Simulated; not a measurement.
Input, command and steps of a relaxation.

```yaml
crystal:
  lattice:
    - [3.4071765775, 0.0, 0.0]
    - [-1.7035882888, 2.9507014713, 0.0]
    - [0.0, 0.0, 6.1118662358]
  atoms:
    - { symbol: Ti, position: [0.3333333333, 0.6666666667, 0.9850055215] }
    - { symbol: Se, position: [0.6666666667, 0.3333333333, 0.2559821136] }
    - { symbol: S, position: [0.0, 0.0, 0.7590133549] }
basis:
  ecutwfc: 420
kpoints:
  mp_grid: { grid: [15, 15, 8] }
hamiltonian:
  xc: pbesol
scf:
  occupations: { method: gaussian, width: 0.1 }
output:
  forces: true
  stress: true
  eigenvalues: true
relax:
  adjacent_minimum: "off"
  f_tol: 0.008
  max_steps: 40
```

```bash
dft run input.yaml --threads 1 --pin off --max-ram 1331MiB --backend cpu --events-out ev --progress --plain --runs-dir out
```

Theory: DFT PBEsol, scalar-relativistic, plane waves, PAW.

Of 5 frames 4 are shown, positions in Å and forces in eV/Å; the SCF threshold varies from step to step.

```xyz
3
Lattice="3.4072 0.0000 0.0000 -1.7036 2.9507 0.0000 0.0000 0.0000 6.1119" Properties=species:S:1:pos:R:3:forces:R:3 pbc="T T T" step=1 free_energy_over_end_meV_per_atom=2.97
Ti    0.0000    1.9671    6.0202    0.0000    0.0000    0.0261
Se    1.7036    0.9836    1.5645    0.0000    0.0000   -0.3281
S     0.0000    0.0000    4.6390    0.0000    0.0000    0.3020
3
Lattice="3.4072 0.0000 0.0000 -1.7036 2.9507 0.0000 0.0000 0.0000 6.1119" Properties=species:S:1:pos:R:3:forces:R:3 pbc="T T T" step=2 free_energy_over_end_meV_per_atom=1.00
Ti    0.0000    1.9671    6.0289    0.0000    0.0000   -0.1707
Se    1.7036    0.9836    1.5189    0.0000    0.0000    0.2398
S     0.0000    0.0000    4.6759    0.0000    0.0000   -0.0689
3
Lattice="3.4072 0.0000 0.0000 -1.7036 2.9507 0.0000 0.0000 0.0000 6.1119" Properties=species:S:1:pos:R:3:forces:R:3 pbc="T T T" step=3 free_energy_over_end_meV_per_atom=0.03
Ti    0.0000    1.9671    6.0234    0.0000    0.0000   -0.0473
Se    1.7036    0.9836    1.5350    0.0000    0.0000    0.0220
S     0.0000    0.0000    4.6653    0.0000    0.0000    0.0241
3
Lattice="3.4072 0.0000 0.0000 -1.7036 2.9507 0.0000 0.0000 0.0000 6.1119" Properties=species:S:1:pos:R:3:forces:R:3 pbc="T T T" step=5 free_energy_over_end_meV_per_atom=0.00
Ti    0.0000    1.9671    6.0210    0.0000    0.0000    0.0053
Se    1.7036    0.9836    1.5358    0.0000    0.0000    0.0000
S     0.0000    0.0000    4.6669    0.0000    0.0000   -0.0052
```

The cell holds layers, and where no dispersion correction was added their binding is poorly described.

Cost: the PBEsol relaxation behind this (3 atoms in its input) took 69 s (wall time) on one thread (processor not recorded). The program was a development build.
